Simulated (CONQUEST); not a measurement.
Crystal: GeSe.

```
CELL_PARAMETERS angstrom
3.82000 0.00000 0.00000
0.00000 4.38000 0.00000
0.00000 0.00000 10.79000
ATOMIC_POSITIONS crystal
Se 0.25000 0.50300 0.14800
Se 0.25000 0.99700 0.64800
Se 0.75000 0.00300 0.35200
Se 0.75000 0.49700 0.85200
Ge 0.25000 0.10600 0.87900
Ge 0.25000 0.39400 0.37900
Ge 0.75000 0.60600 0.62100
Ge 0.75000 0.89400 0.12100
```

```yaml
Program: CONQUEST 1.3
Task: single point
Functional: PBE
Potentials_or_basis: PseudoDojo NC PBE, DZP, grid cutoff 120 Ha
k_mesh: 7 × 6 × 3
Occupations: fermi-dirac, width 0.05 eV
Spin: no spin polarisation
```

On this cell: pressure 4.6 GPa; largest force 0.458 eV/Å; band gap on the k mesh 0.64 eV, indirect (least direct gap 0.72 eV).

The same run follows on a disturbed copy (atoms moved at random, drawn with an rms of 0.05 Å):

```
CELL_PARAMETERS angstrom
3.82000 0.00000 0.00000
0.00000 4.38000 0.00000
0.00000 0.00000 10.79000
ATOMIC_POSITIONS crystal
Se 0.25738 0.50945 0.14429
Se 0.24965 0.99825 0.64440
Se 0.74077 0.00189 0.34970
Se 0.74619 0.48771 0.84708
Ge 0.25006 0.11325 0.87801
Ge 0.25097 0.39055 0.37794
Ge 0.76046 0.61234 0.61839
Ge 0.75127 0.89092 0.12025
```

Problem. What does the disturbed cell give?

Solution. The energy moves by +7.9 meV/atom; pressure 5.1 GPa; largest force 0.804 eV/Å; band gap on the k mesh 0.69 eV, indirect (least direct gap 0.74 eV).

Forces on the atoms (eV/Å):
```
Se  -0.196 -0.490 -0.228
Se   0.136  0.229 -0.216
Se   0.231 -0.201  0.487
Se   0.098  0.629  0.492
Ge  -0.065 -0.548  0.315
Ge  -0.143  0.251  0.281
Ge  -0.167 -0.301 -0.545
Ge   0.100  0.432 -0.556
```

Stress tensor (GPa, compression positive):
```
5.42 0.24 0.16
0.24 4.85 0.05
0.16 0.05 5.08
```

Caveats: an odd mesh through Γ misses points on the zone boundary, where band edges often lie; the basis of atomic orbitals isn't converged, which shifts pressures, moduli and gaps.

Run times: of two timed runs behind this (PBE single point), the shorter took 77 s of wall time and the longer 91 s, on one thread of Intel Xeon 6975P-C (Granite Rapids). Launch command: `Conquest`. The hosts were shared, so the times are rough.
